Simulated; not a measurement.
# Stability checks on a candidate for InSe

It was reached by relaxing an invented guess, and it needn't be the stable form of this composition.

Level of theory: DFT PBE, scalar-relativistic, plane waves, PAW. The final run on the 2-atom cell used 420 eV, a Γ-centred 16×16×16 mesh, 0.10 eV smearing and no spin polarisation.

```
In Se
1.0
     0.00000    2.96273    2.96273
     2.96273    0.00000    2.96273
     2.96273    2.96273    0.00000
In Se
1 1
Direct
  0.00000 0.00000 0.00000
  0.50000 0.50000 0.50000
```

The zero of energy is the elements' standard structures at the same level; no fitted shifts are applied.

Question: These tests were run: energy against the elements; phonons at Γ. What do they show?

Answer:

```csv
test,result
energy against the elements,−0.43 eV/atom
phonons at Γ,lowest optical mode 82 cm⁻¹
```

It fails none of these tests. Other phases of the system weren't compared here, so this isn't yet thermodynamic stability. Phonons away from Γ weren't computed.

An odd number of electrons in the primitive cell allows no gap without spin; a larger cell or a magnetic state could open one. The reference form of Se is held partly by dispersion forces, which this level lacks. The run for the phonons used a 16×16×16 k mesh and Fermi–Dirac smearing of 0.15 eV. Another cell of InSe relaxed alike, in P6_3/mmc (a cell as deposited in COD), lies 91 meV/atom lower, so this cell isn't the stable form at this level.

Wall times, where recorded: PBE single point (2 atoms), 0.95 s; PBE cell relaxation (3 runs, 2 to 8 atoms), 4.9 to 69 s each; PBE phonon run, 95 s. They ran on one thread of Intel Xeon Platinum 8375C (Ice Lake). Launch command: `dft run input.yaml --threads 1 --pin off --max-ram 2560MiB --backend cpu --events-out ev --progress --plain --runs-dir out`. Each time covers all that its run computed. The hosts were shared with other jobs. The program was a development build.
